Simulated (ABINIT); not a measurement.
ScS: equation of state with LDA

ScS:

```
CELL_PARAMETERS angstrom
0.00000 2.58300 2.58300
2.58300 0.00000 2.58300
2.58300 2.58300 0.00000
ATOMIC_POSITIONS crystal
Sc 0.50000 0.50000 0.50000
S 0.00000 0.00000 0.00000
```

| Quantity | Value |
| --- | --- |
| Program | ABINIT 10.8.3 (patched build) |
| Task | equation of state |
| Functional | LDA |
| Potentials or basis | JTH PAW LDA v2.0 |
| Cutoff | 707 eV |
| k mesh | 9 × 9 × 9 |
| Occupations | fermi-dirac, width 0.05 eV |
| Spin | no spin polarisation |

* Equilibrium volume: 16.58 Å³/atom
* Bulk modulus: 119 GPa
* Pressure derivative of the bulk modulus: 4.4

Energy against volume, from the lowest point:
| volume (Å³/atom) | energy (meV/atom) |
| --- | --- |
| 16.199 | 3.36 |
| 16.544 | 0.00 |
| 16.889 | 2.02 |
| 17.233 | 8.84 |
| 17.578 | 19.99 |
| 17.923 | 34.99 |
| 18.267 | 53.42 |

It took 110 s on 1 thread of Arm Neoverse V2, on a shared host, peak memory 0.15 GiB.

Caveat: pressures at fixed basis lie under the slope of the energies. LDA usually gives volumes a few per cent too small.
